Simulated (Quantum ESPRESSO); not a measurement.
# HgS (Metacinnabar) (P1) in Quantum ESPRESSO: convergence with SCF threshold

Aim: find how far SCF threshold must go before the results for HgS (Metacinnabar) settle, at PBE. This setting moves, with any that are tied to it; all else stays.

All numbers are computed with Quantum ESPRESSO 7.5; they aren't measurements. Logs are shortened: lines on timing, memory, paths and dates and some standing lists are left out, and cuts for length are marked.

## Step 1: The cell of the first run

The typed cell holds 2 atoms: a = 4.138 Å, b = 4.138 Å, c = 4.138 Å, α = 60.00°, β = 60.00°, γ = 60.00°.

The cell isn't the ideal one: atoms moved at random, drawn with an rms of 0.15 Å.

## Step 2: With SCF threshold 0.001 Ry

Contents of pw.in:

```
&CONTROL
  calculation = 'scf'
  prefix = 'pwscf'
  outdir = './tmp'
  pseudo_dir = './pseudo'
  tprnfor = .true.
  tstress = .true.
  disk_io = 'nowf'
/
&SYSTEM
  ibrav = 0
  nat = 2
  ntyp = 2
  ecutwfc = 90
  nbnd = 20
  occupations = 'smearing'
  smearing = 'mp'
  degauss = 0.00999582
/
&ELECTRONS
  conv_thr = 0.001
  electron_maxstep = 120
  mixing_beta = 0.5
/
ATOMIC_SPECIES
Hg   200.5920 Hg.upf
S     32.0600 S.upf
CELL_PARAMETERS angstrom
   0.0000000000    2.9258500000    2.9258500000
   2.9258500000    0.0000000000    2.9258500000
   2.9258500000    2.9258500000    0.0000000000
ATOMIC_POSITIONS crystal
Hg     0.0145500000   -0.0431410000   -0.0251970000
S      0.7537400000    0.7655010000    0.7265950000
K_POINTS automatic
6 6 6 0 0 0
```

Potentials or basis: PseudoDojo 0.5 SR PBE standard.

Command:

```console
$ OMP_NUM_THREADS=1 pw.x -in pw.in > pw.out
```

Run time: 81 s. Hardware: 1 thread of Arm Neoverse V1, shared host; peak memory 0.25 GiB.

What came out:

* Free energy: -4833.5483 eV
* Pressure: 7.0 GPa
* Largest force: 0.847 eV/Å
* Band gap on the k mesh: 0.10 eV, direct

## Step 3: With SCF threshold 0.0001 Ry

pw.in: that of step 2 with these lines changed.

```diff
@@ -20,3 +20,3 @@
 &ELECTRONS
-  conv_thr = 0.001
+  conv_thr = 0.0001
   electron_maxstep = 120
```

Potentials or basis: PseudoDojo 0.5 SR PBE standard.

Command:

```console
$ OMP_NUM_THREADS=1 pw.x -in pw.in > pw.out
```

It took 97 s on 1 thread of Arm Neoverse V1, shared host; peak memory 0.25 GiB.

Results:

- Free energy: -4833.5492 eV
- Pressure: 4.5 GPa
- Largest force: 0.845 eV/Å
- Band gap on the k mesh: 0.09 eV, direct

## Step 4: With SCF threshold 1e-05 Ry

pw.in: that of step 3 with these lines changed.

```diff
@@ -20,3 +20,3 @@
 &ELECTRONS
-  conv_thr = 0.0001
+  conv_thr = 1d-05
   electron_maxstep = 120
```

Command:

```console
$ OMP_NUM_THREADS=1 pw.x -in pw.in > pw.out
```

Wall time 1.9 min (1 thread of Arm Neoverse V1, shared host); peak memory 0.25 GiB.

Results:

* Free energy: -4833.5493 eV
* Pressure: 5.2 GPa
* Largest force: 0.834 eV/Å
* Band gap on the k mesh: 0.09 eV, direct

## Step 5: With SCF threshold 1e-06 Ry

pw.in: that of step 4 with these lines changed.

```diff
@@ -20,3 +20,3 @@
 &ELECTRONS
-  conv_thr = 1d-05
+  conv_thr = 1d-06
   electron_maxstep = 120
```

Command:

```console
$ OMP_NUM_THREADS=1 pw.x -in pw.in > pw.out
```

Wall time 2.1 min (1 thread of Arm Neoverse V1, shared host); peak memory 0.25 GiB.

Results:

```yaml
Free_energy: -4833.5493 eV
Pressure: 5.2 GPa
Largest_force: 0.838 eV/Å
Band_gap_on_the_k_mesh: 0.09 eV, direct
```

## Step 6: With SCF threshold 1e-07 Ry

pw.in: that of step 5 with these lines changed.

```diff
@@ -20,3 +20,3 @@
 &ELECTRONS
-  conv_thr = 1d-06
+  conv_thr = 1d-07
   electron_maxstep = 120
```

Potentials or basis: PseudoDojo 0.5 SR PBE standard.

Command:

```console
$ OMP_NUM_THREADS=1 pw.x -in pw.in > pw.out
```

It took 2.1 min on 1 thread of Arm Neoverse V1, shared host; peak memory 0.25 GiB.

Results (log left out):

```
Free energy            : -4833.5493 eV
Pressure               : 5.2 GPa
Largest force          : 0.838 eV/Å
Band gap on the k mesh : 0.09 eV, direct
```

## Step 7: With SCF threshold 1e-08 Ry

pw.in: that of step 6 with these lines changed.

```diff
@@ -20,3 +20,3 @@
 &ELECTRONS
-  conv_thr = 1d-07
+  conv_thr = 1d-08
   electron_maxstep = 120
```

Command:

```console
$ OMP_NUM_THREADS=1 pw.x -in pw.in > pw.out
```

It took 2.4 min on 1 thread of Arm Neoverse V1, shared host; peak memory 0.25 GiB.

The run converged. Its results:

* Free energy: -4833.5493 eV
* Pressure: 5.3 GPa
* Largest force: 0.837 eV/Å
* Band gap on the k mesh: 0.09 eV, direct

## Step 8: With SCF threshold 1e-10 Ry

pw.in: that of step 7 with these lines changed.

```diff
@@ -20,3 +20,3 @@
 &ELECTRONS
-  conv_thr = 1d-08
+  conv_thr = 1d-10
   electron_maxstep = 120
```

Command:

```console
$ OMP_NUM_THREADS=1 pw.x -in pw.in > pw.out
```

It took 3 min on 1 thread of Arm Neoverse V1, shared host; peak memory 0.25 GiB.

It converged, with:

```yaml
Free_energy: -4833.5493 eV
Pressure: 5.2 GPa
Largest_force: 0.837 eV/Å
Band_gap_on_the_k_mesh: 0.09 eV, direct
```

## Step 9: With SCF threshold 1e-12 Ry

pw.in: that of step 8 with these lines changed.

```diff
@@ -20,3 +20,3 @@
 &ELECTRONS
-  conv_thr = 1d-10
+  conv_thr = 1d-12
   electron_maxstep = 120
```

Potentials or basis: PseudoDojo 0.5 SR PBE standard.

Command:

```console
$ OMP_NUM_THREADS=1 pw.x -in pw.in > pw.out
```

pw.out:

```text
This program is part of the open-source Quantum ESPRESSO suite
     for quantum simulation of materials; please cite
[... 6 lines left out ...]
     --------------------
     sticks:   dense  smooth     PW     G-vecs:    dense   smooth      PW
     Sum        1519    1519    433                39189    39189    5985

     Using Slab Decomposition

     bravais-lattice index     =            0
     lattice parameter (alat)  =       7.8193  a.u.
     unit-cell volume          =     338.0514 (a.u.)^3
     number of atoms/cell      =            2
     number of atomic types    =            2
     number of electrons       =        26.00
     number of Kohn-Sham states=           20
     kinetic-energy cutoff     =      90.0000  Ry
     charge density cutoff     =     360.0000  Ry
     scf convergence threshold =      1.0E-12
     mixing beta               =       0.5000
     number of iterations used =            8  plain     mixing
     Exchange-correlation= PBE
                           (   1   4   3   4   0   0   0)

     celldm(1)=   7.819265  celldm(2)=   0.000000  celldm(3)=   0.000000
     celldm(4)=   0.000000  celldm(5)=   0.000000  celldm(6)=   0.000000

     crystal axes: (cart. coord. in units of alat)
               a(1) = (   0.000000   0.707107   0.707107 )
               a(2) = (   0.707107   0.000000   0.707107 )
               a(3) = (   0.707107   0.707107   0.000000 )

     reciprocal axes: (cart. coord. in units 2 pi/alat)
               b(1) = ( -0.707107  0.707107  0.707107 )
               b(2) = (  0.707107 -0.707107  0.707107 )
               b(3) = (  0.707107  0.707107 -0.707107 )

     PseudoPot. # 1 for Hg read from file:
     Hg.upf
     Pseudo is Norm-conserving + core correction, Zval = 20.0
     Generated using ONCVPSP code by D. R. Hamann
     Using radial grid of 1262 points,  7 beta functions with:
                l(1) =   0
                l(2) =   0
                l(3) =   1
                l(4) =   1
                l(5) =   2
                l(6) =   2
                l(7) =   3

     PseudoPot. # 2 for S  read from file:
     S.upf
     Pseudo is Norm-conserving + core correction, Zval =  6.0
     Generated using ONCVPSP code by D. R. Hamann
     Using radial grid of 1148 points,  6 beta functions with:
                l(1) =   0
                l(2) =   0
                l(3) =   1
                l(4) =   1
                l(5) =   2
                l(6) =   2

     atomic species   valence    mass     pseudopotential
     Hg               20.00   200.59200     Hg( 1.00)
     S                 6.00    32.06000     S ( 1.00)

     No symmetry found

   Cartesian axes

     site n.     atom                  positions (alat units)
         1        Hg     tau(   1) = (  -0.0483223  -0.0075286  -0.0202169  )
         2        S      tau(   2) = (   1.0550712   1.0467549   1.0742656  )

     number of k points=   112  Methfessel-Paxton smearing, width (Ry)=  0.0100

     Number of k-points >= 100: set verbosity='high' to print them.

     Dense  grid:    39189 G-vectors     FFT dimensions: (  48,  48,  48)

     Initial potential from superposition of free atoms

     starting charge      25.9999, renormalised to      26.0000
     Starting wfcs are   14 randomized atomic wfcs +    6 random wfcs

     Self-consistent Calculation

     iteration #  1     ecut=    90.00 Ry     beta= 0.50
     Davidson diagonalization with overlap
     ethr =  1.00E-02,  avg # of iterations =  5.8

     Threshold (ethr) on eigenvalues was too large:
     Diagonalizing with lowered threshold

     Davidson diagonalization with overlap
     ethr =  4.35E-04,  avg # of iterations =  2.4

     total energy              =    -355.22407503 Ry
     estimated scf accuracy    <       0.11316754 Ry

     iteration #  2     ecut=    90.00 Ry     beta= 0.50
     Davidson diagonalization with overlap
     ethr =  4.35E-04,  avg # of iterations =  2.3

     total energy              =    -355.25649903 Ry
     estimated scf accuracy    <       0.01590240 Ry

     iteration #  3     ecut=    90.00 Ry     beta= 0.50
     Davidson diagonalization with overlap
     ethr =  6.12E-05,  avg # of iterations =  3.5

     total energy              =    -355.25925107 Ry
     estimated scf accuracy    <       0.00095569 Ry

     iteration #  4     ecut=    90.00 Ry     beta= 0.50
     Davidson diagonalization with overlap
     ethr =  3.68E-06,  avg # of iterations =  4.9

     total energy              =    -355.25931769 Ry
     estimated scf accuracy    <       0.00003014 Ry

     iteration #  5     ecut=    90.00 Ry     beta= 0.50
     Davidson diagonalization with overlap
     ethr =  1.16E-07,  avg # of iterations =  2.0

     total energy              =    -355.25932192 Ry
     estimated scf accuracy    <       0.00000176 Ry

     iteration #  6     ecut=    90.00 Ry     beta= 0.50
     Davidson diagonalization with overlap
     ethr =  6.76E-09,  avg # of iterations =  2.0

     total energy              =    -355.25932217 Ry
     estimated scf accuracy    <       0.00000005 Ry

     iteration #  7     ecut=    90.00 Ry     beta= 0.50
     Davidson diagonalization with overlap
     ethr =  1.75E-10,  avg # of iterations =  2.2

     total energy              =    -355.25932219 Ry
     estimated scf accuracy    <          4.6E-09 Ry

     iteration #  8     ecut=    90.00 Ry     beta= 0.50
     Davidson diagonalization with overlap
     ethr =  1.75E-11,  avg # of iterations =  2.1

     total energy              =    -355.25932219 Ry
     estimated scf accuracy    <          1.7E-10 Ry

     iteration #  9     ecut=    90.00 Ry     beta= 0.50
     Davidson diagonalization with overlap
     ethr =  6.57E-13,  avg # of iterations =  3.2

     total energy              =    -355.25932219 Ry
     estimated scf accuracy    <          2.4E-11 Ry

     iteration # 10     ecut=    90.00 Ry     beta= 0.50
     Davidson diagonalization with overlap
     ethr =  1.00E-13,  avg # of iterations =  2.0

     End of self-consistent calculation

     Number of k-points >= 100: set verbosity='high' to print the bands.

     the Fermi energy is     8.4335 ev

!    total energy              =    -355.25932219 Ry
     estimated scf accuracy    <          9.9E-13 Ry
     smearing contrib. (-TS)   =      -0.00000092 Ry
     internal energy E=F+TS    =    -355.25932127 Ry

     The total energy is F=E-TS. E is the sum of the following terms:
     one-electron contribution =    -201.86750013 Ry
     hartree contribution      =     106.05391871 Ry
     xc contribution           =     -61.52164297 Ry
     ewald contribution        =    -197.92409687 Ry

     convergence has been achieved in  10 iterations

     Forces acting on atoms (cartesian axes, Ry/au):

     atom    1 type  1   force =     0.02313387    0.01207482    0.01948553
     atom    2 type  2   force =    -0.02313387   -0.01207482   -0.01948553

     Total force =     0.046058     Total SCF correction =     0.000005

     Computing stress (Cartesian axis) and pressure

          total   stress  (Ry/bohr**3)                   (kbar)     P=       52.47
   0.00032357   0.00018295   0.00006711           47.60       26.91        9.87
   0.00018295   0.00039673   0.00022871           26.91       58.36       33.64
   0.00006711   0.00022871   0.00034966            9.87       33.64       51.44

=------------------------------------------------------------------------------=
   JOB DONE.
=------------------------------------------------------------------------------=
```

Wall time 3.2 min (1 thread of Arm Neoverse V1, shared host); peak memory 0.25 GiB.

What came out:

* Free energy: -4833.5493 eV
* Pressure: 5.2 GPa
* Largest force: 0.837 eV/Å
* Band gap on the k mesh: 0.09 eV, direct

## Step 10: The series at a glance

| SCF threshold | energy less the tightest run, at zero smearing (meV/atom) | pressure (GPa) | largest force (eV/Å) | SCF cycles | CPU time (s) | peak memory (GiB) |
| --- | --- | --- | --- | --- | --- | --- |
| 0.001 Ry | 0.52 | 7.04 | 0.847 | 3 | 81 | 0.25 |
| 0.0001 Ry | 0.04 | 4.48 | 0.845 | 4 | 97 | 0.25 |
| 1e-05 Ry | 0.00 | 5.20 | 0.834 | 5 | 110 | 0.25 |
| 1e-06 Ry | 0.00 | 5.22 | 0.838 | 6 | 130 | 0.25 |
| 1e-07 Ry | 0.00 | 5.22 | 0.838 | 6 | 130 | 0.25 |
| 1e-08 Ry | 0.00 | 5.25 | 0.837 | 7 | 140 | 0.25 |
| 1e-10 Ry | 0.00 | 5.25 | 0.837 | 9 | 180 | 0.25 |
| 1e-12 Ry | 0.00 | 5.25 | 0.837 | 10 | 190 | 0.25 |

Against the tightest run, the energy stays within 1 meV/atom from 0.001 Ry on; the pressure stays within 0.1 GPa from 1e-05 Ry on; the largest force stays within 0.005 eV/Å from 1e-05 Ry on. The tightest run that finished is the yardstick and may itself not be fully converged.

Caveats: this smearing can shift energies of a crystal with a gap; spin-orbit coupling is left out, which moves the levels of the heavy elements.
